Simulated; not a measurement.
# WSe2: one atom moved along a line

Method: DFT PBEsol, scalar-relativistic, plane waves, PAW. The runs took a 420 eV cutoff, a Γ-centred 12×12×2 mesh and Gaussian smearing (0.05 eV). Spin–orbit coupling is left out, which matters for the heavy elements here. No spin polarisation. Energies are free energies at this smearing, counted from the undisturbed cell; pressure is positive in compression.

Reference structure (relaxed at this level; this form isn't the usual structure):

```yaml
crystal:
  lattice:
    - [3.27025, 0.00000, 0.00000]
    - [-1.63513, 2.83212, 0.00000]
    - [0.00000, 0.00000, 16.66122]
  atoms:
    - { symbol: W, position: [0.00000, 0.00000, 0.00000] }
    - { symbol: Se, position: [0.33333, 0.66667, 0.10040] }
    - { symbol: Se, position: [0.33333, 0.66667, 0.89960] }
```

The cell holds layers and no dispersion correction was added, so their binding is poorly described.

Atom 1 (W) is moved by x along the Cartesian unit vector (0.000, 0.000, 1.000); the cell and all other atoms stay fixed.

| x (Å) | ΔE (meV/cell) | force along x on the moved atoms (eV/Å) | pressure (GPa) | gap on the mesh (eV) |
| --- | --- | --- | --- | --- |
| -0.6000 | 4513.0 | 12.42 | 10.5 | 0.00 |
| -0.3000 | 1308.2 | 8.44 | 3.0 | 0.64 |
| 0.0000 | 0.0 | 0.00 | 0.0 | 1.69 |
| 0.1500 | 333.0 | -4.42 | 0.8 | 1.58 |
| 0.3750 | 2001.3 | -9.97 | 4.6 | 0.19 |
| 0.4500 | 2783.3 | -10.70 | 6.4 | 0.00 |
| 0.5250 | 3616.3 | -11.47 | 8.4 | 0.00 |

By symmetry 0.6000 repeats -0.6000, -0.4500 repeats 0.4500, 0.3000 repeats -0.3000, -0.1500 repeats 0.1500 in energy, with the opposite slope along the path. Where the gap reads zero the k-mesh, chosen for the insulator, is on the coarse side.

Time and hardware: 7 of the runs behind this (PBEsol single point; inputs of 3 atoms) took 8.9 to 26 s of wall time each (median 24 s), on 1 to 2 threads of Arm Neoverse V2 or Intel Xeon at 2.5 GHz (Skylake/Cascade Lake). Launch command of the longest: `dft run input.yaml --threads 1 --pin off --max-ram 2560MiB --backend cpu --events-out ev --progress --plain --runs-dir out`. The hosts were shared with other jobs. The program was a development build.
